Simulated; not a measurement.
Runs of the program on I. Symmetry: Fmmm, No. 69, orthorhombic system. The conventional cell has a = 4.384 Å, b = 4.731 Å, c = 7.820 Å, α = 90.00°, β = 90.00°, γ = 90.00°. Around I (site symmetry mmm) lie 4 I at 3.23 Å.

| task | level | potentials or basis | spin | cell | k mesh | cutoff (eV) | gap on the mesh (eV) | pressure (GPa) | relaxed volume (Å³/atom) |
| --- | --- | --- | --- | --- | --- | --- | --- | --- | --- |
| band structure | LDA | all-electron LAPW, relativistic spinors | SOC, no magnetisation | as given | 7 × 7 × 7 | 161 | - | (b) | - |
| band structure | PBEsol | all-electron LAPW, relativistic spinors | SOC, no magnetisation | as given | 7 × 7 × 7 | 161 | - | -0.8 | - |
| relaxation of cell and atoms | RPBE+D3(BJ) | all-electron LAPW, scalar-relativistic | off | relaxed | 9 × 9 × 9 | - | none | 0.0 | (a) |
| relaxation of cell and atoms | LDA | all-electron LAPW, scalar-relativistic | off | relaxed | 9 × 9 × 9 | - | - | 0.0 | 35.12 |
| relaxation of cell and atoms | revPBE | all-electron LAPW, scalar-relativistic | off | relaxed | 9 × 9 × 9 | - | none | 0.0 | 69.56 |
| band structure | LDA | all-electron LAPW, scalar-relativistic | off | as given | 9 × 9 × 9 | 161 | - | -2.3 | - |

Alike in all rows: smearing fermi-dirac 0.05 eV; basis error allowed 0.001 eV/atom.

Question: Fill in the values left out.

Answer: (a) 26.15; (b) -1.7.

Caveats: an odd number of electrons without spin polarisation forces a metal (some runs); a magnetic or distorted state may lie lower (some runs); the k mesh is thin for a metal, which can move the energy by tens of meV per atom (some runs); the volume moved by over 15 % (some runs); pairwise dispersion overbinds metals, which lowers pressure and volume (some runs); spin-orbit coupling is left out, which moves the levels of the heavy elements (some runs).

A k mesh can miss the band edges, and rows without SOC leave out spin-orbit coupling on I.

A gap of «none» marks a metal or a gap under the smearing width.

Runs at the PBE level aren't shown here.

Wall-clock times: LDA band structure, 7.9 s; LDA cell relaxation, 37 s; PBEsol band structure with spin-orbit coupling, 45 s; RPBE+D3(BJ) cell relaxation, 74 s; LDA band structure with spin-orbit coupling, 92 s; revPBE cell relaxation, 5.1 min. They ran on one thread of Intel Xeon Platinum 8488C (Sapphire Rapids) or Intel Xeon at 2.5 GHz (Skylake/Cascade Lake). Launch command: `dft run input.yaml --threads 1 --pin off --max-ram 3072MiB --backend cpu --events-out ev --progress --plain --runs-dir out`. This isn't a like-for-like benchmark. The hosts were shared, and the program was a development build.
